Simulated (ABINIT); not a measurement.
# InRh (Pm-3m) in ABINIT: reference runs

Aim: a first look at InRh with PBEsol, on the cell as given and on a disturbed one.

Program: ABINIT 10.8.3 (patched build). These are calculated values, not measurements. Logs are shortened: lines on timing, memory, paths and dates and some standing lists are left out, and cuts for length are marked. The log counts tension as positive stress, the text compression.

### 1 The structure

The structure is cubic, space group Pm-3m (No. 221). The conventional cell has a = 3.196 Å, b = 3.196 Å, c = 3.196 Å, α = 90.00°, β = 90.00°, γ = 90.00°. In (site symmetry m-3m) has 8 Rh at 2.77 Å as nearest neighbours. Rh (site symmetry m-3m) has 8 In at 2.77 Å as nearest neighbours.

### 2 Single point, PBEsol

run.abi reads:

```
pp_dirpath "./"
pseudos "In.upf, Rh.upf"

acell 6.0395646943 6.0395646943 6.0395646943
rprim
     1.0000000000     0.0000000000     0.0000000000
     0.0000000000     1.0000000000     0.0000000000
     0.0000000000     0.0000000000     1.0000000000
ntypat 2
znucl 49 45
natom 2
typat 1 2
xred
     0.5000000000     0.5000000000     0.5000000000
     0.0000000000     0.0000000000     0.0000000000

ecut 44.0

kptopt 1
ngkpt 8 8 8
nshiftk 1
shiftk 0.0 0.0 0.0

ixc -116133

nband 19
occopt 3
tsmear 0.00183747

nstep 100
tolvrs 1.0e-10

iomode 3
prtwf 0
prteig 0
prtebands 0
enunit 2
prtden 1
prtvha 1
prtvclmb 1
prtpot 1
prtelf 1
```

Potentials or basis: PseudoDojo NC SR PBEsol v0.4.1 standard.

Command:

```bash
> abinit run.abi > log 2>&1
```

run.abo:

```text
.Version 10.8.3 of ABINIT
 Symmetries : space group Pm -3 m (#221); Bravais cP (primitive cubic)
================================================================================
 Values of the parameters that define the memory need of the present run
     intxc =       0    ionmov =       0      iscf =       7    lmnmax =       6
     lnmax =       6     mgfft =      40  mpssoang =       3    mqgrid =    3001
     natom =       2  nloc_mem =       1    nspden =       1   nspinor =       1
    nsppol =       1      nsym =      48    n1xccc =    2501    ntypat =       2
    occopt =       3   xclevel =       2
       mpw =        3100          nfft =       64000          nkpt =          35
================================================================================
================================================================================

--------------------------------------------------------------------------------
------------- Echo of variables that govern the present computation ------------
--------------------------------------------------------------------------------
 -outvars: echo values of preprocessed input variables --------
            acell      6.0395646943E+00  6.0395646943E+00  6.0395646943E+00 Bohr
              amu      1.14820000E+02  1.02905500E+02
             ecut      4.40000000E+01 Hartree
           enunit           2
              ixc     -116133
         kptrlatt        8    0    0      0    8    0      0    0    8
          kptrlen      4.83165176E+01
            natom           2
            nband          19
            ngfft          40      40      40
             nkpt          35
            nstep         100
             nsym          48
           ntypat           2
           occopt           3
        prtebands           0
           prteig           0
           prtelf           1
           prtpot           1
         prtvclmb           1
           prtvha           1
            prtwf           0
          spgroup         221
           tolvrs      1.00000000E-10
           tsmear      1.83747000E-03 Hartree
            typat      1  2
           xangst      1.5979999989E+00  1.5979999989E+00  1.5979999989E+00
                       0.0000000000E+00  0.0000000000E+00  0.0000000000E+00
            xcart      3.0197823472E+00  3.0197823472E+00  3.0197823472E+00
                       0.0000000000E+00  0.0000000000E+00  0.0000000000E+00
             xred      5.0000000000E-01  5.0000000000E-01  5.0000000000E-01
                       0.0000000000E+00  0.0000000000E+00  0.0000000000E+00
            znucl       49.00000   45.00000

================================================================================

 chkinp: Checking input parameters for consistency.

[... 115 lines left out ...]

 ----iterations are completed or convergence reached----

 Mean square residual over all n,k,spin=   19.600E-07; max=  31.383E-05
 reduced coordinates (array xred) for    2 atoms
       0.500000000000      0.500000000000      0.500000000000
       0.000000000000      0.000000000000      0.000000000000
 rms dE/dt=  0.0000E+00; max dE/dt=  0.0000E+00; dE/dt below (all hartree)
    1       0.000000000000      0.000000000000      0.000000000000
    2       0.000000000000      0.000000000000      0.000000000000

 cartesian coordinates (angstrom) at end:
    1      1.59799999891485     1.59799999891485     1.59799999891485
    2      0.00000000000000     0.00000000000000     0.00000000000000

 cartesian forces (hartree/bohr) at end:
    1     -0.00000000000000    -0.00000000000000    -0.00000000000000
    2     -0.00000000000000    -0.00000000000000    -0.00000000000000
 frms,max,avg= 0.0000000E+00 0.0000000E+00   0.000E+00  0.000E+00  0.000E+00 h/b

 cartesian forces (eV/Angstrom) at end:
    1     -0.00000000000000    -0.00000000000000    -0.00000000000000
    2     -0.00000000000000    -0.00000000000000    -0.00000000000000
 frms,max,avg= 0.0000000E+00 0.0000000E+00   0.000E+00  0.000E+00  0.000E+00 e/A
 length scales=  6.039564694300  6.039564694300  6.039564694300 bohr
              =  3.195999997830  3.195999997830  3.195999997830 angstroms
 Fermi (or HOMO) energy (hartree) =   0.46510   Average Vxc (hartree)=  -0.49134
 Eigenvalues (hartree) for nkpt=  35  k points:
 kpt#   1, nband= 19, wtk=  0.00195, kpt=  0.0000  0.0000  0.0000 (reduced coord)
  -2.40681   -1.22839   -1.22839   -1.22839   -0.08663   -0.08663   -0.06812   -0.06812
  -0.06812    0.07853    0.33971    0.33971    0.41980    0.41980    0.41980    0.63270
   0.63270    0.63270    0.86619
      occupation numbers for kpt#   1
   2.00000    2.00000    2.00000    2.00000    2.00000    2.00000    2.00000    2.00000
   2.00000    2.00000    2.00000    2.00000    2.00000    2.00000    2.00000    0.00000
   0.00000    0.00000    0.00000
 prteigrs : prtvol=0 or 1, do not print more k-points.

 Fermi (or HOMO) energy (eV) =  12.65605   Average Vxc (eV)= -13.36992
 Eigenvalues (   eV  ) for nkpt=  35  k points:
 kpt#   1, nband= 19, wtk=  0.00195, kpt=  0.0000  0.0000  0.0000 (reduced coord)
 -65.49275  -33.42621  -33.42621  -33.42621   -2.35729   -2.35729   -1.85362   -1.85362
  -1.85362    2.13684    9.24395    9.24395   11.42340   11.42340   11.42340   17.21654
  17.21654   17.21654   23.57017
 prteigrs : prtvol=0 or 1, do not print more k-points.

--- !EnergyTerms
iteration_state     : {dtset: 1, }
comment             : Components of total free energy in Hartree
kinetic             :  8.09274799139584E+01
hartree             :  3.27556202666796E+01
xc                  : -3.87543643340647E+01
Ewald energy        : -1.36925261013883E+02
psp_core            :  6.35836655224870E+00
local_psp           : -1.20029970788649E+02
non_local_psp       : -7.87633876101858E+00
internal            : -1.83544468164729E+02
'-kT*entropy'       : -3.90375362163553E-04
total_energy        : -1.83544858540091E+02
total_energy_eV     : -4.99451003919836E+03
band_energy         : -8.82506235943479E+00
...

 Cartesian components of stress tensor (hartree/bohr^3)
  sigma(1 1)=  2.18149553E-05  sigma(3 2)=  0.00000000E+00
  sigma(2 2)=  2.18149553E-05  sigma(3 1)=  0.00000000E+00
  sigma(3 3)=  2.18149553E-05  sigma(2 1)=  0.00000000E+00

-Cartesian components of stress tensor (GPa)         [Pressure= -6.4182E-01 GPa]
- sigma(1 1)=  6.41818144E-01  sigma(3 2)=  0.00000000E+00
- sigma(2 2)=  6.41818144E-01  sigma(3 1)=  0.00000000E+00
- sigma(3 3)=  6.41818144E-01  sigma(2 1)=  0.00000000E+00

== END DATASET(S) ==============================================================
================================================================================

 -outvars: echo values of variables after computation  --------
            acell      6.0395646943E+00  6.0395646943E+00  6.0395646943E+00 Bohr
           etotal     -1.8354485854E+02
            fcart     -0.0000000000E+00 -0.0000000000E+00 -0.0000000000E+00
                      -0.0000000000E+00 -0.0000000000E+00 -0.0000000000E+00
           strten      2.1814955302E-05  2.1814955302E-05  2.1814955302E-05
                       0.0000000000E+00  0.0000000000E+00  0.0000000000E+00
           xangst      1.5979999989E+00  1.5979999989E+00  1.5979999989E+00
                       0.0000000000E+00  0.0000000000E+00  0.0000000000E+00
             xred      5.0000000000E-01  5.0000000000E-01  5.0000000000E-01
                       0.0000000000E+00  0.0000000000E+00  0.0000000000E+00
 Calculation completed.
```

Run time: 71 s. Hardware: 1 thread of Arm Neoverse V1, shared host; peak memory 0.1 GiB.

Results:

```
Free energy                                           : -4994.5100 eV
Pressure                                              : -0.6 GPa
Band gap on the k mesh                                : none (metal or under the smearing width)
Valence electrons inside the program's atomic spheres : In 9.92; Rh 14.18
```

Levels at points of the mesh, in eV from the Fermi level:
| k point | band 13 | band 14 | band 15 | band 16 | band 17 | band 18 |
| --- | --- | --- | --- | --- | --- | --- |
| (0.00, 0.00, 0.00) | -1.23 | -1.23 | -1.23 | 4.56 | 4.56 | 4.56 |
| (0.50, 0.00, 0.00) | -2.64 | -2.64 | -1.34 | 0.03 | 10.14 | 10.72 |
| (0.50, 0.50, 0.00) | -2.39 | -1.80 | -1.80 | -0.53 | 2.90 | 3.59 |
| (0.50, 0.50, 0.50) | -0.47 | -0.47 | 0.22 | 4.25 | 4.25 | 4.25 |

### 3 Single point, PBEsol (atoms moved at random, drawn with an rms of 0.05 Å)

run.abi reads:

```
# Pseudopotentials
pp_dirpath "./"
pseudos "In.upf, Rh.upf"

# Structure
acell 3.196 3.196 3.196 Angstrom
rprim
     1.0000000000     0.0000000000     0.0000000000
     0.0000000000     1.0000000000     0.0000000000
     0.0000000000     0.0000000000     1.0000000000
ntypat 2
znucl 49 45
natom 2
typat 1 2
xred
     0.4790100000     0.4943350000     0.4848210000
    -0.0032890000    -0.0131510000    -0.0054420000
chkprim 0
chksymtnons 0
tolsym 1.0e-6

# Plane-wave basis
ecut 44.0

# k points
kptopt 1
ngkpt 8 8 8
nshiftk 1
shiftk 0.0 0.0 0.0

# Exchange and correlation
ixc -116133

# Bands and occupations
nband 19
occopt 3
tsmear 0.05 eV

# SCF cycle
nstep 100
tolvrs 1.0e-10

# Output
iomode 3
prtwf 0
prteig 0
prtebands 0
prtden 1
prtvha 1
prtvclmb 1
prtpot 1
prtelf 1
```

Potentials or basis: PseudoDojo NC SR PBEsol v0.4.1 standard.

Command:

```bash
> abinit run.abi > log 2>&1
```

It took 8.8 min on 1 thread of Arm Neoverse V1, shared host; peak memory 0.29 GiB.

Results (log left out):

* Free energy: -4994.4951 eV
* Pressure: -0.3 GPa
* Largest force: 0.436 eV/Å
* Band gap on the k mesh: none (metal or under the smearing width)
* Valence electrons inside the program's atomic spheres: In 9.91; Rh 14.17

Forces in eV/Å, atoms in the order of the input:
```
In   0.357 -0.153  0.198
Rh  -0.357  0.153 -0.198
```

Stress tensor (GPa, compression positive):
```
-0.43 -0.20  0.25
-0.20 -0.24 -0.11
 0.25 -0.11 -0.27
```

Levels at points of the mesh, in eV from the Fermi level:
| k point | band 11 | band 12 | band 13 | band 14 | band 15 | band 16 | band 17 | band 18 | band 19 |
| --- | --- | --- | --- | --- | --- | --- | --- | --- | --- |
| (0.00, 0.00, 0.00) | -3.42 | -3.42 | -1.24 | -1.24 | -1.24 | 4.57 | 4.57 | 4.58 | 10.89 |
| (0.50, 0.00, 0.00) | -6.22 | -3.41 | -2.64 | -2.63 | -1.34 | 0.03 | 10.09 | 10.67 | 11.34 |
| (0.00, 0.50, 0.00) | -6.23 | -3.41 | -2.64 | -2.63 | -1.34 | 0.03 | 10.01 | 10.64 | 10.83 |
| (0.50, 0.50, 0.00) | -3.06 | -2.39 | -2.37 | -1.80 | -1.80 | -0.53 | 2.90 | 3.59 | 9.97 |
| (0.00, 0.00, 0.50) | -6.23 | -3.41 | -2.64 | -2.63 | -1.34 | 0.03 | 10.02 | 10.66 | 10.82 |
| (0.50, 0.00, 0.50) | -3.06 | -2.39 | -2.36 | -1.80 | -1.80 | -0.53 | 2.90 | 3.59 | 9.97 |
| (0.00, 0.50, 0.50) | -3.04 | -2.40 | -2.39 | -1.79 | -1.79 | -0.53 | 2.90 | 3.59 | 9.98 |
| (0.50, 0.50, 0.50) | -4.82 | -4.82 | -0.47 | -0.47 | 0.22 | 4.20 | 4.22 | 4.25 | 5.72 |
